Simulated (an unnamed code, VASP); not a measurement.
**Two plane-wave programs on Cr**

File INCAR:

```
SYSTEM = Cr
PREC = Accurate
ENCUT = 520
EDIFF = 1E-6
ISMEAR = 0
SIGMA = 0.15
LREAL = .False.
LASPH = .True.
NELM = 60
ALGO = Fast
ISIF = 2
LWAVE = .False.
LCHARG = .True.
GGA = PE
LELF = .True.
LVHAR = .True.
NBANDS = 12
```

The input KPOINTS:

```
Automatic mesh
0
Gamma
  24 24 24
  0 0 0
```

POSCAR

```
Cr
1.0
   -1.3842720000      1.3842720000      1.4419500000
    1.3842720000     -1.3842720000      1.4419500000
    1.3842720000      1.3842720000     -1.4419500000
Cr
1
Direct
    0.0000000000      0.0000000000      0.0000000000
```

Input for the unnamed code:

```yaml
crystal:
  lattice:
    - [-1.384272, 1.384272, 1.44195]
    - [1.384272, -1.384272, 1.44195]
    - [1.384272, 1.384272, -1.44195]
  atoms:
    - { symbol: Cr, position: [0.0, 0.0, 0.0] }
basis:
  ecutwfc: 420
kpoints:
  mp_grid: { grid: [24, 24, 24] }
hamiltonian:
  xc: pbe
scf:
  occupations: { method: gaussian, width: 0.15 }
output:
  forces: true
  stress: true
  eigenvalues: true
```

Change from the starting cell: strain -0.040 along x and y, +0.000 along z, atoms carried along.

Alike in both runs: task single point; functional PBE; k mesh 24 × 24 × 24; occupations gaussian, width 0.15 eV; no spin polarisation.

|  | VASP | unnamed code |
| --- | --- | --- |
| version | VASP 6.6.1 | unnamed code |
| potentials or method | VASP PAW PBE potentials, release 64 (Cr_pv) | scalar-relativistic, plane waves, PAW |
| plane-wave cutoff (eV) | 520 | 420 |
| valence electrons in the cell | 12 | 14 |

|  | VASP | unnamed code | unnamed code less VASP |
| --- | --- | --- | --- |
| gap on the k mesh at the Fermi level (eV) | none | none | - |
| pressure (GPa) | 12.5 | 12.8 | +0.28 |
| largest component of the traceless stress (GPa) | 10.22 | 10.29 | +0.074 |

A gap of «none» marks a metal or a gap that the smearing closes. With one functional, cell and mesh, what is left measures potentials, basis and numerics. The two sets of potentials don't hold the same shells in valence.

Caveats: the run has no spin polarisation. Spin polarisation is off, so any magnetic state and its effect on volume and gap are missing.

How long it took:

- unnamed code: 6 s of wall time on 1 thread of an Arm Neoverse V2, started by `dft run input.yaml --threads 1 --pin off --max-ram 2560MiB --backend cpu --events-out ev --progress --plain --runs-dir out`.

Each run was timed once on a shared host, so it is rough. A time includes anything else that the run computed. The unnamed code was a development build. These times show the scale of the cost.
